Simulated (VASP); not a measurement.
**SiO2 under changes of volume**

One of the cells (12.175 Å³/atom); the others are scaled copies at fixed shape and fractional positions:

```
Si O
1.0
     4.85953    0.00000    0.00000
    -2.42976    4.20847    0.00000
     0.00000    0.00000    5.35808
Si O
3 6
Direct
  0.46332 0.00000 0.66667
  0.53668 0.53668 0.00000
  0.00000 0.46332 0.33333
  0.72166 0.13269 0.44392
  0.86731 0.58896 0.11058
  0.41104 0.27834 0.77725
  0.27834 0.41104 0.22275
  0.58896 0.86731 0.88942
  0.13269 0.72166 0.55608
```

The cell comes from a database or a generator and needn't be the stable form of this composition.

| Property | Result |
| --- | --- |
| Program | VASP 6.6.1 |
| Functional | LDA |
| Potentials or basis | VASP PAW LDA potentials, release 64 (Si, O) |
| Cutoff | 520 eV |
| k mesh | 6 × 6 × 4 |
| Occupations | gaussian, width 0.02 eV |
| Spin | no spin polarisation |

```tsv
volume (Å³/atom)	energy over the lowest point (meV/atom)	pressure (GPa)	gap on the mesh (eV)	largest force (eV/Å)
11.688	15.14	9.4	6.13	0.536
11.932	4.14	4.7	5.98	0.261
12.175	0.00	0.4	5.83	0.011
12.419	?	?	?	?
12.662	9.81	-7.0	5.53	0.443
```

**Question.** What does the run at 12.419 Å³/atom give?

**Answer.** Energy over the lowest point 2.09 meV/atom; pressure -3.5 GPa; gap on the mesh 5.68 eV; largest force 0.227 eV/Å.

Worked out: A Birch-Murnaghan fit of order 2 (a polynomial in V^(-2/3)) to the other rows has its minimum at 12.21 Å³/atom with B0 = V·E''(V) = 202 GPa at fixed shape and positions, which overstates the stiffness. It gives 2.11 meV/atom at 12.419 Å³/atom, against the run's 2.09, and -dE/dV = -3.3 GPa, against -3.5. A straight line through the other rows of the gap, of slope -7.51 eV per unit of ln V, gives 5.68 eV, against the run's 5.68.

Energies are extrapolated to zero smearing.

A mesh can miss the band edges.

Time and hardware: 5 timed runs behind this (LDA equation of state; inputs of 9 atoms) took 19 to 24 s of wall time each (median 20 s), on 4 MPI ranks of Intel Xeon Platinum 8259CL (Skylake/Cascade Lake). Launch command: `mpirun -np 4 vasp_std > vasp.out`. The hosts were shared with other jobs, which can slow a run.
